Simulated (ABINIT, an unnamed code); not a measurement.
This is a calculation of TePt for ABINIT 10.8.3 (patched build). Atoms were shifted at random by some hundredths of an Å from the given cell, which wasn't relaxed again for these runs. The cell comes from a database or a generator and needn't be the stable form of this composition.

File run.abi:

```
# Pseudopotentials
pp_dirpath "./"
pseudos "Pt.upf, Te.upf"

# Structure
acell 3*1.0 Angstrom
rprim
     4.2628798384     0.0000000000     0.0000000000
    -2.1314399192     3.6917622333     0.0000000000
     0.0000000000     0.0000000000     5.6617710000
ntypat 2
znucl 78 52
natom 4
typat 1 1 2 2
xred
    -0.0050400000    -0.0116880000     0.0061590000
    -0.0038730000     0.0014790000     0.4984700000
     0.3346500000     0.6667370000     0.2453600000
     0.6646140000     0.3369850000     0.7564950000
chkprim 0
chksymtnons 0
tolsym 1.0e-6

# Plane-wave basis
ecut 42.0

# k points
kptopt 1
ngkpt 7 7 5
nshiftk 1
shiftk 0.0 0.0 0.0

# Exchange and correlation
ixc -116133

# Bands and occupations
nband 41
occopt 3
tsmear 0.00183747

# SCF cycle
nstep 100
tolvrs 1.0e-10

# Output
iomode 3
prtwf 0
prtden 0
prteig 0
prtebands 0
enunit 1
```

Potentials or basis: PseudoDojo NC SR PBEsol v0.4.1 standard.

The run is started by

```sh
$ mpirun --bind-to none -np 4 abinit run.abi > log 2>&1
```

Q: Translate it to the unnamed code. Potentials or basis there: all-electron LAPW, scalar-relativistic.

A: As run (cutoffs and basis follow the program's own potentials, and thresholds, step limits or extra output files can differ):

The input input.yaml:

```yaml
crystal:
  lattice:
    - [4.2628798384, 0.0, 0.0]
    - [-2.1314399192, 3.6917622333, 0.0]
    - [0.0, 0.0, 5.661771]
  atoms:
    - { symbol: Pt, position: [-0.00504, -0.011688, 0.006159] }
    - { symbol: Pt, position: [-0.003873, 0.001479, 0.49847] }
    - { symbol: Te, position: [0.33465, 0.666737, 0.24536] }
    - { symbol: Te, position: [0.664614, 0.336985, 0.756495] }
kpoints:
  mp_grid: { grid: [7, 7, 5] }
scf:
  occupations: { method: fermi_dirac, width: 0.05 }
hamiltonian:
  xc: pbesol
  pseudopotentials: { kind: all_electron, lapw: { basis_error: 0.001 } }
output:
  forces: true
  stress: true
  eigenvalues: true
  populations: true
```

Potentials or basis: all-electron LAPW, scalar-relativistic.

Run with:

```sh
$ dft run input.yaml --threads 2 --pin off --max-ram 8192MiB --backend cpu --events-out ev --progress --plain --runs-dir out
```

Both were run:

|  | ABINIT | unnamed code |
| --- | --- | --- |
| Pressure | -4.5 GPa | -4.8 GPa |
| Largest force | 0.340 eV/Å | 0.336 eV/Å |

Where the unnamed code's input types no cutoff or centring, it takes its own default and a Γ-centred mesh.

Pressure is positive in compression.

Wall time with 4 atoms in the input: PBEsol single point in the unnamed code, 3.9 min on 2 threads of Arm Neoverse V1. Time covers all that its run computed. The hosts were shared with other jobs. The unnamed code was a development build.
